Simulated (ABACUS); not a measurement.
# GaAs (Pmm2) in ABACUS: notebook

Runs on GaAs. Level: PBE. Tasks: single point.

Everything below comes from runs of ABACUS 3.10.1. Logs are shortened: lines on timing, memory, paths and dates and some standing lists are left out, and cuts for length are marked.

**1. The structure**

It takes space group Pmm2 (No. 25, orthorhombic). The conventional cell has a = 2.675 Å, b = 5.269 Å, c = 2.822 Å, α = 90.00°, β = 90.00°, γ = 90.00°. As (site symmetry mm2) has 4 As at 2.68 to 2.82 Å and 2 Ga at 2.82 Å as nearest neighbours. Ga (site symmetry mm2) is surrounded by 4 Ga at 2.68 to 2.82 Å and 2 As at 2.82 Å.

Measurements of this composition are mostly on another form, of space group No. 216.

**2. Single point, PBE**

run_abacus.py reads:

```python
"""ABACUS run from a structure file: ASE reads it, the script writes STRU, KPT and INPUT."""
import re
import subprocess
import spglib
from ase import Atoms
from ase.io import read
from ase.units import Bohr

atoms = read("GaAs.cif")
cell, frac, numbers = spglib.standardize_cell((atoms.cell[:], atoms.get_scaled_positions(), atoms.numbers), to_primitive=True, symprec=1e-4)
atoms = Atoms(numbers=numbers, cell=cell, scaled_positions=frac, pbc=True)  # the primitive cell
atoms = atoms[(-atoms.numbers).argsort(kind="stable")]  # ABACUS lists atoms element by element
pseudo = {'As': 'As.upf', 'Ga': 'Ga.upf'}
orbital = {'As': 'As_confined-atom_7au_2s2p2d.orb', 'Ga': 'Ga_confined-atom_8au_2s2p2d.orb'}
magmoms = None
kmesh = [6, 3, 5]
params = {
    'suffix': 'GaAs',
    'calculation': 'scf',
    'basis_type': 'lcao',
    'pseudo_dir': './',
    'orbital_dir': './',
    'symmetry': 1,
    'dft_functional': 'pbe',
    'ecutwfc': 100,
    'pseudo_rcut': 7,
    'nspin': 1,
    'nbands': 24,
    'ks_solver': 'genelpa',
    'smearing_method': 'fd',
    'smearing_sigma': 0.00367493,
    'scf_thr': 1e-07,
    'scf_nmax': 100,
    'mixing_type': 'broyden',
    'mixing_beta': 0.7,
    'cal_force': 1,
    'cal_stress': 1,
    'out_mul': 1,
    'out_chg': 1,
}

symbols = atoms.get_chemical_symbols()
elements = list(dict.fromkeys(symbols))
lines = ["ATOMIC_SPECIES"] + [f"{e} {atoms.get_masses()[symbols.index(e)]:.4f} {pseudo[e]}" for e in elements]
if orbital:
    lines += ["", "NUMERICAL_ORBITAL"] + [orbital[e] for e in elements]
lines += ["", "LATTICE_CONSTANT", f"{1 / Bohr:.10f}", "", "LATTICE_VECTORS"]
lines += [" ".join(f"{x:.10f}" for x in v) for v in atoms.cell]
lines += ["", "ATOMIC_POSITIONS", "Direct"]
for e in elements:
    lines += ["", e, "0.0", str(symbols.count(e))]
    for i, p in enumerate(atoms.get_scaled_positions(wrap=False)):
        if symbols[i] == e:
            mag = "" if magmoms is None else " mag " + " ".join(str(x) for x in (magmoms[i] if isinstance(magmoms[i], list) else [magmoms[i]]))
            lines.append(" ".join(f"{x:.10f}" for x in p) + " 1 1 1" + mag)
open("STRU", "w").write("\n".join(lines) + "\n")
open("KPT", "w").write("K_POINTS\n0\nGamma\n%d %d %d 0 0 0\n" % tuple(kmesh))
open("INPUT", "w").write("INPUT_PARAMETERS\n" + "".join(f"{k:<20s}{v}\n" for k, v in params.items()))

done = subprocess.run(['mpirun', '-np', '4', 'abacus'])
if done.returncode:
    raise SystemExit(done.returncode)
log = open("OUT.GaAs/running_scf.log").read()
print("final energy (eV):", re.findall(r"FINAL_ETOT_IS (\S+)", log))
```

GaAs.cif reads:

```cif
data_GaAs
_cell_length_a 2.67506300
_cell_length_b 5.26947800
_cell_length_c 2.82210000
_cell_angle_alpha 90.00000000
_cell_angle_beta 90.00000000
_cell_angle_gamma 90.00000000
_space_group_name_H-M_alt 'Pmm2'
_space_group_name_Hall 'P 2 -2'
_space_group_IT_number 25
loop_
_space_group_symop_operation_xyz
'x,y,z'
'-x,-y,z'
'-x,y,z'
'x,-y,z'
loop_
_atom_site_label
_atom_site_type_symbol
_atom_site_symmetry_multiplicity
_atom_site_Wyckoff_symbol
_atom_site_fract_x
_atom_site_fract_y
_atom_site_fract_z
_atom_site_occupancy
As1 As 1 a 0.0000000000 0.0000000000 0.0006130000 1
Ga1 Ga 1 b 0.0000000000 0.5000000000 0.6493870000 1
```

Potentials or basis: PseudoDojo NC FR 0.4 PBE standard, DZP LCAO (the cutoffs set its grid).

Started as:

```sh
$ OMP_NUM_THREADS=1 python run_abacus.py > log
```

running log:

```text
ABACUS v3.10.1

               Atomic-orbital Based Ab-initio Computation at UStc

 ------------------------------------------------------------------------------------

 READING GENERAL INFORMATION
                           global_out_dir = OUT.GaAs/
                           global_in_card = INPUT
                               pseudo_dir = ./
[... 8 lines left out ...]

 READING ATOM TYPE 1
                               atom label = As
                      L=0, number of zeta = 2
                      L=1, number of zeta = 2
                      L=2, number of zeta = 2
             number of atom for this type = 1

 READING ATOM TYPE 2
                               atom label = Ga
                      L=0, number of zeta = 2
                      L=1, number of zeta = 2
                      L=2, number of zeta = 2
             number of atom for this type = 1

                        TOTAL ATOM NUMBER = 2
DIRECT COORDINATES
    atom                   x                   y                   z     mag                  vx                  vy                  vz
taud_As1            0.0000000000        0.0000000000        0.0006130000  0.0000        0.0000000000        0.0000000000        0.0000000000
taud_Ga1            0.0000000000        0.5000000000        0.6493870000  0.0000        0.0000000000        0.0000000000        0.0000000000

                          Volume (Bohr^3) = 268.454
                             Volume (A^3) = 39.7808

 Lattice vectors: (Cartesian coordinate: in unit of a_0)
             +2.67506                  +0                  +0
                   +0            +5.26948                  +0
                   +0                  +0             +2.8221
 Reciprocal vectors: (Cartesian coordinate: in unit of 2 pi/a_0)
            +0.373823                  -0                  +0
                   -0           +0.189772                  -0
                   +0                  -0           +0.354346
 The esolver type has been set to : ksdft_lcao

                PAO radial cut off (Bohr) = 7

 Read in pseudopotential file is As.upf
                     pseudopotential type = NC
          exchange-correlation functional = PBE
                 nonlocal core correction = 1
                        valence electrons = 15
                                     lmax = 2
                           number of zeta = 3
[... 5 lines left out ...]
                           L of projector = 2
                           L of projector = 2
                PAO radial cut off (Bohr) = 7

 Read in pseudopotential file is Ga.upf
                     pseudopotential type = NC
          exchange-correlation functional = PBE
                 nonlocal core correction = 1
                        valence electrons = 13
                                     lmax = 2
                           number of zeta = 3
[... 5 lines left out ...]
                           L of projector = 2
                           L of projector = 2
     initial pseudo atomic orbital number = 18

 SETUP THE ELECTRONS NUMBER
            electron number of element As = 15
      total electron number of element As = 15
            electron number of element Ga = 13
      total electron number of element Ga = 13
            AUTOSET number of electrons:  = 28
                           occupied bands = 14
                                   NLOCAL = 36
                                   NBANDS = 24
                                   NBANDS = 24
                                   NLOCAL = 36

%%%%%%%%%%%%%%%%%%%%%%%%%%%%%%%%%%%%%%%%%%%%%%%%%%%%%%%%%%%%%%%%%%%%%%%%%%%%%%%%%%%%%%%%%%%%%%%%%%%%%%%%%%
 Warning: the number of valence electrons in pseudopotential > 5 for As: [Ar] 3d10 4s2 4p3
 Warning: the number of valence electrons in pseudopotential > 3 for Ga: [Ar] 3d10 4s2 4p1
 Pseudopotentials with additional electrons can yield (more) accurate outcomes, but may be less efficient.
 If you're confident that your chosen pseudopotential is appropriate, you can safely ignore this warning.
%%%%%%%%%%%%%%%%%%%%%%%%%%%%%%%%%%%%%%%%%%%%%%%%%%%%%%%%%%%%%%%%%%%%%%%%%%%%%%%%%%%%%%%%%%%%%%%%%%%%%%%%%%

 SETUP THE PLANE WAVE BASIS
 energy cutoff for charge/potential (unit:Ry) = 400
            fft grid for charge/potential = [ 36, 64, 36 ]
                        fft grid division = [ 3, 4, 3 ]
        big fft grid for charge/potential = [ 12, 16, 12 ]
                                     nbxx = 576
                                     nrxx = 20736

 SETUP PLANE WAVES FOR CHARGE/POTENTIAL
                    number of plane waves = 36231
                         number of sticks = 1607

 PARALLEL PW FOR CHARGE/POTENTIAL
     PROC   COLUMNS(POT)             PW
[... 68 lines left out ...]
                       right hand lattice = 1
(for reciprocal lattice: )
                             BRAVAIS TYPE = 8
                     BRAVAIS LATTICE NAME = 08. Orthorhombic P(simple)
                                    ibrav = 8
                       right hand lattice = 1
(for k-lattice: )
                             BRAVAIS TYPE = 8
                     BRAVAIS LATTICE NAME = 08. Orthorhombic P(simple)
                                    ibrav = 8
                       right hand lattice = 1
                        ROTATION MATRICES = 8
                               nkstot_ibz = 24
K-POINTS REDUCTION ACCORDING TO SYMMETRY
     IBZ    DIRECT_X    DIRECT_Y    DIRECT_Z  WEIGHT  ibz2bz
       1  0.00000000  0.00000000  0.00000000  0.0111       0
       2  0.16666667  0.00000000  0.00000000  0.0222       1
       3  0.33333333  0.00000000  0.00000000  0.0222       2
       4  0.50000000  0.00000000  0.00000000  0.0111       3
       5  0.00000000  0.33333333  0.00000000  0.0222       6
       6  0.16666667  0.33333333  0.00000000  0.0444       7
[... 16 lines left out ...]
      23  0.33333333  0.33333333  0.40000000  0.0889      44
      24  0.50000000  0.33333333  0.40000000  0.0444      45

                               nkstot now = 24
[... K-POINTS DIRECT COORDINATES: 24 rows ...]

           k-point number in this process = 24
       minimum distributed K point number = 24
[... stars of the k points ...]

[... K-POINTS CARTESIAN COORDINATES: 24 rows ...]

[... K-POINTS DIRECT COORDINATES: 24 rows ...]

 SETUP PLANE WAVES FOR WAVE FUNCTIONS
     energy cutoff for wavefunc (unit:Ry) = 100
              fft grid for wave functions = [ 36, 64, 36 ]
                    number of plane waves = 5749
                         number of sticks = 475

 PARALLEL PW FOR WAVE FUNCTIONS
     PROC   COLUMNS(POT)             PW
        1            118           1438
        2            119           1437
        3            119           1437
        4            119           1437
 --------------- sum -------------------
        4            475           5749

 SET NONLOCAL PSEUDOPOTENTIAL PROJECTORS
 SET NONLOCAL PSEUDOPOTENTIAL PROJECTORS
 max number of nonlocal projetors among all species is 6

 -------------------------------------------
 SELF-CONSISTENT
 -------------------------------------------

 SETUP SEARCHING RADIUS FOR PROGRAM TO SEARCH ADJACENT ATOMS
                  longest orb rcut (Bohr) = 8
   longest nonlocal projector rcut (Bohr) = 1.94
                     search radius (Bohr) = 19.9
              searching radius is (Bohr)) = 19.9
         searching radius unit is (Bohr)) = 1.89
                         PeriodicBoundary = 1
                        Radius(unit:lat0) = 10.5
                                   glayer = [ 5, 3, 5 ]
                             glayer_minus = [ 4, 2, 4 ]

Find the coordinate range of the input atom(unit:lat0).
                                  min_tau = [ -10.7, -10.5, -11.3 ]
                                  max_tau = [ 10.7, 13.2, 13.1 ]
                                BoxNumber = [ 9, 5, 9 ]

 SETUP EXTENDED REAL SPACE GRID FOR GRID INTEGRATION
                          real space grid = [ 36, 64, 36 ]
                 big cell numbers in grid = [ 12, 16, 12 ]
             meshcell numbers in big cell = [ 3, 4, 3 ]
                        extended fft grid = [ 19, 13, 19 ]
                dimension of extened grid = [ 51, 43, 51 ]
                            UnitCellTotal = 75
              Atom number in sub-FFT-grid = 2
    Local orbitals number in sub-FFT-grid = 36
                                ParaV.nnr = 18954
                                 init_chg = atomic

 LCAO ALGORITHM --------------- ION=   1  ELEC=   1--------------------------------

 Density error is 0.0191526678497
----------------------------------------------------------
     Energy           Rydberg                 eV
----------------------------------------------------------
 E_KohnSham     -364.9773294920      -4965.7713219153
 E_Harris       -366.1868054311      -4982.2270862800
 E_Fermi        0.8000843478         10.8857060113
----------------------------------------------------------
[... 80 lines left out ...]
 Density error is 9.57482163609e-08
----------------------------------------------------------
     Energy           Rydberg                 eV
----------------------------------------------------------
 E_KohnSham     -364.9793714003      -4965.7991035030
 E_KS(sigma->0) -364.9788797912      -4965.7924148170
 E_Harris       -364.9793691343      -4965.7990726714
 E_band         -17.9666578247       -244.4489204328
 E_one_elec     -154.7294785805      -2105.2025572637
 E_Hartree      97.8721450433        1331.6188480713
 E_xc           -89.3040447210       -1215.0438626531
 E_Ewald        -218.8170099237      -2977.1581542855
 E_entropy(-TS) -0.0009832184        -0.0133773720
 E_descf        0.0000000000         0.0000000000
 E_exx          0.0000000000         0.0000000000
 E_Fermi        0.7947733742         10.8134465082
----------------------------------------------------------

 charge density convergence is achieved
 final etot is -4965.7991035 eV
 EFERMI = 10.813446508 eV

 STATE ENERGY(eV) AND OCCUPATIONS    NSPIN == 1
 1/24 kpoint (Cartesian) = 0.0000 0.0000 0.0000 (1128 pws)
       1       -25.1101      0.0222222
       2       -25.0194      0.0222222
       3       -24.9850      0.0222222
       4       -24.9828      0.0222222
       5       -24.9518      0.0222222
       6       -4.17575      0.0222222
[... 146 lines left out ...]
      23        28.3863        0.00000
      24        29.5913        0.00000

[... levels at 18 further k points ...]

 correction force for each atom along direction 1 is 0.000968854
 correction force for each atom along direction 2 is 0.00115353
 correction force for each atom along direction 3 is 7.92045e-08
------------------------------------------------------------------------------------------
 TOTAL-FORCE (eV/Angstrom)
------------------------------------------------------------------------------------------
                       As1         0.0000000000         0.0000000000         0.0278253600
                       Ga1         0.0000000000         0.0000000000        -0.0278253600
------------------------------------------------------------------------------------------

----------------------------------------------------------------
 TOTAL-STRESS (KBAR)
----------------------------------------------------------------
       -25.2640842573         0.0000000000         0.0000000000
         0.0000000000        -0.3134950240         0.0000000000
         0.0000000000         0.0000000000        58.2556387570
----------------------------------------------------------------
 TOTAL-PRESSURE: 10.892686 KBAR

 --------------------------------------------
 !FINAL_ETOT_IS -4965.7991035029599516 eV
 --------------------------------------------
```

It took 16 s on 4 MPI ranks of AMD EPYC 7R43 (Zen 3), shared host; peak memory 0.44 GiB.

What came out:

```
Free energy            : -4965.7991 eV
Pressure               : 1.1 GPa
Largest force          : 0.028 eV/Å
Band gap on the k mesh : none (metal or under the smearing width)
```

Forces in eV/Å, atoms in the order of the input:
```
As   0.000  0.000  0.028
Ga   0.000  0.000 -0.028
```

Caveat: the k mesh is coarse (spacing up to 0.45 Å⁻¹), so the values aren't converged; the atomic orbitals were generated for these runs and aren't a published set; the basis of atomic orbitals isn't converged, which shifts pressures, moduli and gaps.

**3. Single point, PBE, spin-orbit coupling, no magnetisation**

Edit run_abacus.py of step 2 so:

```diff
@@ -22,3 +22,3 @@
     'orbital_dir': './',
-    'symmetry': 1,
+    'symmetry': 0,
     'dft_functional': 'pbe',
@@ -26,4 +26,4 @@
     'pseudo_rcut': 7,
-    'nspin': 1,
-    'nbands': 24,
+    'nspin': 4,
+    'nbands': 48,
     'ks_solver': 'genelpa',
@@ -34,7 +34,11 @@
     'mixing_type': 'broyden',
-    'mixing_beta': 0.7,
+    'mixing_beta': 0.4,
     'cal_force': 1,
     'cal_stress': 1,
+    'noncolin': 0,
+    'lspinorb': 1,
     'out_mul': 1,
     'out_chg': 1,
+    'out_pot': 2,
+    'out_elf': 0,
 }
```

GaAs.cif is that of step 2.

Potentials or basis: PseudoDojo NC FR 0.4 PBE standard, DZP LCAO (the cutoffs set its grid).

Started as:

```sh
$ OMP_NUM_THREADS=1 python run_abacus.py > log
```

Wall time 42 s (4 MPI ranks of AMD EPYC 7R43 (Zen 3), shared host); peak memory 0.64 GiB.

The run converged. Its results:

```
Free energy            : -4965.8065 eV
Pressure               : 1.2 GPa
Largest force          : 0.025 eV/Å
Band gap on the k mesh : none (metal or under the smearing width)
```

Forces on the atoms (eV/Å):
```
As   0.000  0.000  0.025
Ga   0.000  0.000 -0.025
```

Stress tensor (GPa, compression positive):
```
-2.36  0.00  0.00
 0.00  0.02  0.00
 0.00  0.00  5.80
```

Levels at points of the mesh, in eV from the Fermi level:
| k point | band 26 | band 27 | band 28 | band 29 | band 30 | band 31 |
| --- | --- | --- | --- | --- | --- | --- |
| (0.00, 0.00, 0.00) | -5.35 | 4.03 | 4.03 | 5.90 | 5.90 | 7.32 |
| (0.50, 0.00, 0.00) | -2.91 | -2.25 | -2.25 | -1.46 | -1.46 | 3.73 |

Caveat: the k mesh is coarse (spacing up to 0.45 Å⁻¹), so the values aren't converged; the atomic orbitals were generated for these runs and aren't a published set; the basis of atomic orbitals isn't converged, which shifts pressures, moduli and gaps.
